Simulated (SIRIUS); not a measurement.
**CaS (Oldhamite) under changes of volume**

One of the cells (23.439 Å³/atom); the others are scaled copies at fixed shape and fractional positions:

```xyz
2
Lattice="0.0000 2.8618 2.8618 2.8618 0.0000 2.8618 2.8618 2.8618 0.0000" Properties=species:S:1:pos:R:3 pbc="T T T"
Ca    0.0000    0.0000    0.0000
S     2.8618    2.8618    2.8618
```

| Item | Value |
| --- | --- |
| Program | SIRIUS 7.10.0 |
| Functional | PBEsol |
| Potentials or basis | PseudoDojo 0.4.1 PBEsol standard (scalar relativistic) |
| Cutoff | 937 eV |
| Density cutoff | 3749 eV |
| k mesh | 8 × 8 × 8 |
| Occupations | fermi-dirac, width 0.05 eV |
| Spin | no spin polarisation |

| volume (Å³/atom) | energy over the lowest point (meV/atom) | pressure (GPa) | gap on the mesh (eV) |
| --- | --- | --- | --- |
| 21.600 | ? | ? | ? |
| 22.060 | 0.29 | 0.7 | 2.13 |
| 22.519 | 0.00 | -0.5 | 2.18 |
| 23.439 | 9.53 | -2.7 | 2.28 |
| 23.898 | 18.68 | -3.7 | 2.32 |
| 24.358 | 30.37 | -4.5 | 2.36 |

Q: What does the run at 21.600 Å³/atom give?

A: Energy over the lowest point 4.44 meV/atom; pressure 2.2 GPa; gap on the mesh 2.07 eV.

Worked out: A Birch-Murnaghan fit of order 3 (a polynomial in V^(-2/3)) to the other rows has its minimum at 22.32 Å³/atom with B0 = V·E''(V) = 62 GPa and B' = 4.2. It gives 4.47 meV/atom at 21.600 Å³/atom, against the run's 4.44, and -dE/dV = 2.2 GPa, against 2.2. A straight line through the other rows of the gap, of slope 2.34 eV per unit of ln V, extrapolates to 2.08 eV, against the run's 2.07.

Energies are extrapolated to zero smearing.

A mesh can miss the band edges.

Time and hardware: 6 timed runs behind this (PBEsol single point; inputs of 2 atoms) took 30 to 33 s of wall time each (median 32 s), on one thread of Arm Neoverse V2. The hosts were shared with other jobs, which can slow a run.
